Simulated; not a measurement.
Could SrCuSb exist in this structure?

Plane-wave DFT with scalar-relativistic PAW potentials. The crystal relaxes under PBEsol to P6_3/mmc with a = 4.464 Å, c = 8.754 Å, 25.18 Å³/atom. No spin polarisation.

```xyz
6
Lattice="4.4643 0.0000 0.0000 -2.2322 3.8662 0.0000 0.0000 0.0000 8.7540" Properties=species:S:1:pos:R:3 pbc="T T T"
Sr    0.0000    0.0000    0.0000
Sr    0.0000    0.0000    4.3770
Cu    0.0000    2.5775    6.5655
Cu    2.2322    1.2887    2.1885
Sb    0.0000    2.5775    2.1885
Sb    2.2322    1.2887    6.5655
```

Test it against the elements, against displacements at the zone centre and against strain.

- Energy over the elements: -0.710 eV/atom (PBEsol, standard states in the same functional, gases uncorrected)
- Optical modes at Γ: all 15 real, 66 to 193 cm⁻¹ (PBEsol, no gap at this level, so no LO-TO term)
- Least eigenvalue of the elastic tensor: 33 GPa (PBEsol, smearing 0.15 eV on a cell relaxed with it; where the run has no gap this value hangs on mesh and smearing)

It passes all three tests. So it is a local minimum against everything tried and bound against the elements. Modes at other wave vectors, other structures and decomposition into other compounds weren't tested here.

Spin-orbit coupling is left out, which matters for the bands of heavy elements.

Cost: 3 runs of about 11 core-minutes in all, on Intel Xeon 6975P-C (Granite Rapids) (shared hosts).